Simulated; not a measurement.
Crystal: Ta2O5.

```xyz
7
Lattice="3.8414 0.0000 0.0000 0.0000 3.8627 0.0000 -1.8189 0.0000 6.5290" Properties=species:S:1:pos:R:3 pbc="T T T"
Ta    0.9667    0.0000    1.3625
Ta    1.0558    0.0000    5.1665
O     1.0112    0.0000    3.2645
O     2.8771    0.0000    0.8447
O    -0.8547    0.0000    5.6843
O     0.9311    1.9314    1.3167
O     1.0914    1.9314    5.2123
```

The cell comes from a database or a generator and needn't be the stable form of this composition.

| Item | Value |
| --- | --- |
| Program | unnamed code |
| Task | relaxation of cell and atoms |
| Functional | PBE |
| Potentials or basis | built-in PAW |
| Cutoff | 420 eV (not typed: the program's choice for these potentials) |
| k mesh | 5 × 5 × 3 |
| Occupations | fermi-dirac, width 0.05 eV |
| Spin | no spin polarisation |

At the start: volume 13.84 Å³/atom.

**Question.** Where does the relaxation end?

**Answer.** It ends after 7 steps and the volume is 14.10 Å³/atom (+1.9 %); space group Cmmm (No. 65, to 0.05 Å).

Step by step:
```tsv
step	energy change (eV)	largest force (eV/Å)	volume (Å³)
1	0.0000	0.0614	96.88
2	-0.0147	0.0335	98.88
3	-0.0163	0.0141	98.65
4	-0.0165	0.0055	98.64
5	-0.0243	0.0057	98.64
6	-0.0241	0.0013	98.70
7	-0.0244	0.0014	98.70
```

Final structure:
```
Ta O
1.0
     3.86568    0.00000   -0.02200
     0.00000    3.88562    0.00000
    -1.86783    0.00000    6.58194
Ta O
2 5
Direct
  0.35395 0.00000 0.20900
  0.64605 0.00000 0.79100
  0.50000 0.00000 0.50000
  0.81383 0.00000 0.12997
  0.18617 0.00000 0.87003
  0.34779 0.50000 0.20290
  0.65221 0.50000 0.79710
```

Caveat: the plane-wave basis is chosen anew once the cell has moved, so the energies of steps on either side of that aren't comparable; the pressure holds a Pulay correction of +0.6 GPa for the finite cutoff.

A run of the PBE cell relaxation behind this (7 atoms in its input) took 10 s on 4 threads of Arm Neoverse V1, with a peak memory of 0.44 GiB. The command was `dft run input.yaml --threads 4 --pin off --max-ram 11264MiB --backend cpu --events-out ev --progress --plain --runs-dir out`. The host was shared, and the program was a development build.
